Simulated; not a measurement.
Input and command of a calculation (plane waves; scalar-relativistic PAW potentials unless the input names others):

```yaml
crystal:
  lattice:
    - [0.0, 2.0884826781, -2.0884826781]
    - [4.1769653562, 0.0, 0.0]
    - [-2.0884826781, -4.1769653562, -2.0884826781]
  atoms:
    - { symbol: Li, position: [0.3333333333, 0.3333333333, 0.6666666667] }
    - { symbol: Li, position: [0.6666666667, 0.6666666667, 0.3333333333] }
    - { symbol: Li, position: [0.0, 0.0, 0.0] }
basis:
  ecutwfc: 420
kpoints:
  mp_grid: { grid: [1, 1, 1] }
hamiltonian:
  xc: pbe
  dispersion: d3bj
scf:
  occupations: { method: gaussian, width: 0.1 }
  max_iter: 60
output:
  forces: true
  eigenvalues: true
  stress: true
```

```bash
dft run input.yaml --threads 1 --pin off --max-ram 2560MiB --backend cpu --events-out ev --progress --plain --runs-dir out
```

Abridged log:
```
Pseudopotentials: kind: paw
Pseudopotential: Li, paw, valence charge 3, recommended cutoff 420 eV (normal)
Functional definition: PBE
Crystal: 3 atoms, lattice volume = 54.657 Å³
Basis set: ecut = 420 eV, 1045 PW (Γ), exchange–correlation on 40×60×72 points (8 copies of the dense FFT grid, shifted against one another)
Bands: 9, of which v1, the nominal top of the filled ones, is band 5 counted from 1 (4 counted from 0)
Symmetry: 24 space group operations
Space group: Fm-3m (ITA 225), of the structure as read, at distance tolerance 3.8e-5 Å
k-points: 1
Initial density: superposition of atomic densities (neutral atoms: chi_scale 0, normalization atom), corrected by the library's trained network
Initial wavefunctions: pseudopotential atomic-orbital guess
Functional: x = pbe(κ = 0.804, μ = 0.21951497), c = pbe(β = 0.06672455)
SCF iter   1: F=—  HF=-615.949115 eV  |F-HF|=—  |Δ(HF+E_count)|=         —  Δρ=8.18e-3  dr2=4.15e-2  ethr=1.77e-3  ⟨swp⟩=4.0  Hψ=56  notcnv=0
SCF iter   2: F=—  HF=-615.957932 eV  |F-HF|=—  |Δ(HF+E_count)|=   8.82e-3  Δρ=4.24e-3  dr2=1.13e-2  ethr=4.61e-4  ⟨swp⟩=1.0  Hψ=17  notcnv=0
SCF iter   3: F=—  HF=-615.961326 eV  |F-HF|=—  |Δ(HF+E_count)|=   3.39e-3  Δρ=3.93e-5  dr2=6.13e-7  ethr=1.25e-4  ⟨swp⟩=1.0  Hψ=9  notcnv=0
SCF iter   4: F=—  HF=-615.961340 eV  |F-HF|=—  |Δ(HF+E_count)|=   1.42e-5  Δρ=1.56e-5  dr2=1.33e-7  ethr=6.81e-9  ⟨swp⟩=2.0  Hψ=15  notcnv=0
SCF iter   5: F=-615.961340 eV  HF=-615.961340 eV  |F-HF|=3.58e-9  |Δ(HF+E_count)|=   1.19e-7  Δρ=3.99e-6  dr2=1.01e-8  ethr=1.48e-9  ⟨swp⟩=2.0  Hψ=12  notcnv=0
SCF iter   6: F=-615.961340 eV  HF=-615.961340 eV  |F-HF|=1.35e-10  |Δ(HF+E_count)|=   3.38e-9  Δρ=7.33e-7  dr2=3.41e-10  ethr=1.12e-10  ⟨swp⟩=2.0  Hψ=26  notcnv=0
SCF 1 converged in 6 iterations: F = -615.961340 eV  dr2 = 3.41e-10
SCF converged after 6 iterations
Free energy (F): -615.961340 eV
Harris-Foulkes:  -615.961340 eV  (|F-HF|=1.35e-10)
Internal energy: -615.871459 eV  (E = F + TS)
E sigma→0 (E₀):  -615.916400 eV
Entropy (-TS):   -0.089881 eV (-29.960 meV/atom)
Fermi energy:    3.168475 eV
  E_disp       = -0.564632  (pairwise vdW)
--- Forces (eV/Å), atoms counted from 1 ---
  atom   1  Li     0.00000000     0.00000000     0.00000000
  atom   2  Li     0.00000000     0.00000000     0.00000000
  atom   3  Li     0.00000000     0.00000000     0.00000000
--- Stress (GPa, compression-positive) ---
       -7.070850       0.000000       0.000000
        0.000000       2.882106      14.954705
        0.000000      14.954705       2.882106
  P = ⅓ Tr σ = -0.4355 GPa (-4.355 kbar)
```

**Question.** What is wrong with this input?

**Answer.** The fault is one k-point for a small cell (kpoints.mp_grid.grid: [14, 14, 14] → [1, 1, 1], the first being the value of the sound run). Setting it back cures it. The run converged all the same, with an energy at zero smearing 438 meV/atom below the reference's, pressure -0.44 GPa, largest force 0.000 eV/Å, no gap on the mesh, so convergence alone doesn't show that an input is right. A reference run on usual settings, whose relaxation ended at this geometry, converged, and the end of its own relaxation has pressure 0.02 GPa, largest force 0.000 eV/Å, no gap on the mesh.

Time: 0.3 s on 1 thread of Arm Neoverse V2, with other jobs on the host, peak memory 0.29 GiB.